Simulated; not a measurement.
The system is Ru.

```xyz
2
Lattice="2.7058 0.0000 0.0000 -1.3529 2.3433 0.0000 0.0000 0.0000 4.2819" Properties=species:S:1:pos:R:3 pbc="T T T"
Ru    1.3529    0.7811    3.2114
Ru    0.0000    1.5622    1.0705
```

Program: an electronic-structure code. Alike in all runs: potentials or basis all-electron LAPW, scalar-relativistic; no spin polarisation; cell as given.

Order these runs on this cell by their pressure, lowest first.
A. level PBE; k mesh 11 × 11 × 6; cutoff (eV) 281; smearing fermi-dirac 0.05 eV; basis error allowed 0.001 eV/atom; mesh quality not flagged
B. level BLYP; k mesh 11 × 11 × 6; cutoff (eV) 280; smearing fermi-dirac 0.05 eV; basis error allowed 0.001 eV/atom; mesh quality not flagged
C. level r2SCAN; k mesh 11 × 11 × 6; cutoff (eV) 281; smearing fermi-dirac 0.05 eV; basis error allowed 0.001 eV/atom; mesh quality not flagged
D. level PBE; k mesh 4 × 4 × 2; cutoff (eV) 242; smearing fermi-dirac 0.06 eV; basis error allowed 0.004 eV/atom; mesh quality coarse

C (-1.9 GPa), D (0.8 GPa), A (4.5 GPa), B (18.9 GPa).

Caveats: some runs use coarse meshes; the k mesh is thin for a metal, which can move the energy by tens of meV per atom (some runs); so large a pressure means that the cell lies far from this level's equilibrium, or that cutoff or potentials fall short (some runs).

Not every run made on this cell is shown here.

Wall time of the runs with 2 atoms in the input: PBE single point (2 runs), 1.7 to 42 s each; BLYP band structure, 45 s; r2SCAN band structure, 51 s. They ran on one thread of Arm Neoverse V2 or Intel Xeon at 2.5 GHz (Skylake/Cascade Lake). The times give a sense of scale, and aren't a controlled comparison. The hosts were shared with other jobs. The program was a development build.
